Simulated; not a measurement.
**Ca2Sn: the band gap up the ladder of functionals**

One table from this session's results is given with a row withheld; the runs are named, their logs left out.

Program: an electronic-structure code. PAW datasets, plane waves. Computed at 0 K without zero-point motion; spin polarisation is off.

## The system as given

The cell was relaxed beforehand with r2SCAN.

It is orthorhombic, Pnma (No. 62); a = 7.909 Å, b = 5.080 Å, c = 9.520 Å in the conventional setting, 31.88 Å³ an atom. Near Ca stand 4 Sn at 3.14–3.24 Å; near Ca stand 5 Sn at 3.32–3.70 Å and 5 Ca at 3.72–3.77 Å; near Sn stand 9 Ca at 3.14–3.70 Å.

As a file:

```
Ca Sn
1.0
     7.90944    0.00000    0.00000
     0.00000    5.08001    0.00000
     0.00000    0.00000    9.52041
Ca Sn
8 4
Direct
  0.84186 0.75000 0.42831
  0.15814 0.25000 0.57169
  0.34186 0.75000 0.07169
  0.65814 0.25000 0.92831
  0.97899 0.75000 0.81553
  0.02101 0.25000 0.18447
  0.47899 0.75000 0.68447
  0.52101 0.25000 0.31553
  0.24937 0.75000 0.39301
  0.75063 0.25000 0.60699
  0.74937 0.75000 0.10699
  0.25063 0.25000 0.89301
```

Set-up of the first run:

input.yaml

```yaml
crystal:
  lattice:
    - [7.9094359514, 0.0, 0.0]
    - [0.0, 5.0800051447, 0.0]
    - [0.0, 0.0, 9.520409959]
  atoms:
    - { symbol: Ca, position: [0.841863507, 0.75, 0.4283055224] }
    - { symbol: Ca, position: [0.158136493, 0.25, 0.5716944776] }
    - { symbol: Ca, position: [0.341863507, 0.75, 0.0716944776] }
    - { symbol: Ca, position: [0.658136493, 0.25, 0.9283055224] }
    - { symbol: Ca, position: [0.9789910025, 0.75, 0.8155306986] }
    - { symbol: Ca, position: [0.0210089975, 0.25, 0.1844693014] }
    - { symbol: Ca, position: [0.4789910025, 0.75, 0.6844693014] }
    - { symbol: Ca, position: [0.5210089975, 0.25, 0.3155306986] }
    - { symbol: Sn, position: [0.2493738824, 0.75, 0.3930133828] }
    - { symbol: Sn, position: [0.7506261176, 0.25, 0.6069866172] }
    - { symbol: Sn, position: [0.7493738824, 0.75, 0.1069866172] }
    - { symbol: Sn, position: [0.2506261176, 0.25, 0.8930133828] }
kpoints:
  mp_grid: { grid: [4, 6, 4] }
  band_path:
    path:
      - [[0.0, 0.0, 0.0], [0.5, 0.0, 0.0], [0.5, 0.5, 0.0], [0.0, 0.5, 0.0], [0.0, 0.0, 0.0], [0.0, 0.0, 0.5], [0.5, 0.0, 0.5], [0.5, 0.5, 0.5], [0.0, 0.5, 0.5], [0.0, 0.0, 0.5]]
      - [[0.5, 0.0, 0.0], [0.5, 0.0, 0.5]]
      - [[0.0, 0.5, 0.0], [0.0, 0.5, 0.5]]
      - [[0.5, 0.5, 0.0], [0.5, 0.5, 0.5]]
    npoints: 10
hamiltonian:
  xc: pbe
scf:
  occupations: { method: fermi_dirac, width: 0.02 }
  n_extra_bands: 7
output:
  forces: true
  stress: true
  eigenvalues: true
  write_density: true
  write_potential: true
  elf: true
  volumetric_format: npy
```

Steps of the session up to this table: PBE bands along the symmetry lines; r2SCAN; HSE06; PBE+SOC at the same geometry.

One of the session's tables, all rows but one given; the rest of the session is left out.

```
  level  gap (eV)
    PBE      0.05
 r2SCAN      0.28
  HSE06         ?
PBE+SOC      0.03
```

**Question.** Estimate the row for HSE06.

The run gave: gap (eV): 0.37. In the column «gap (eV)» it is the highest.

Meshes: PBE 4×6×4, r2SCAN 4×6×4, HSE06 2×4×2, PBE+SOC 4×6×4

What this shows: The gap runs from 0.03 eV (PBE+SOC) to 0.37 eV (HSE06). Against HSE06, PBE is short by 0.32 eV, at 13 % of it, and r2SCAN 77 %.

To keep in mind: Warnings in the runs' records: stress scf threshold loose, stress exchange threshold loose.

Run times: 4 timed runs behind this (inputs of 12 atoms) took 8.2 to 82 s of wall time each, on one NVIDIA H100 GPU, with 2 threads of AMD EPYC 7R13 (Zen 3). Among them: r2SCAN single point, 8.2 s; PBE band structure, 8.6 s; HSE06 single point, 82 s. The times give a sense of scale, and aren't a controlled comparison. The hosts were shared, so the times are rough. The program was a development build.
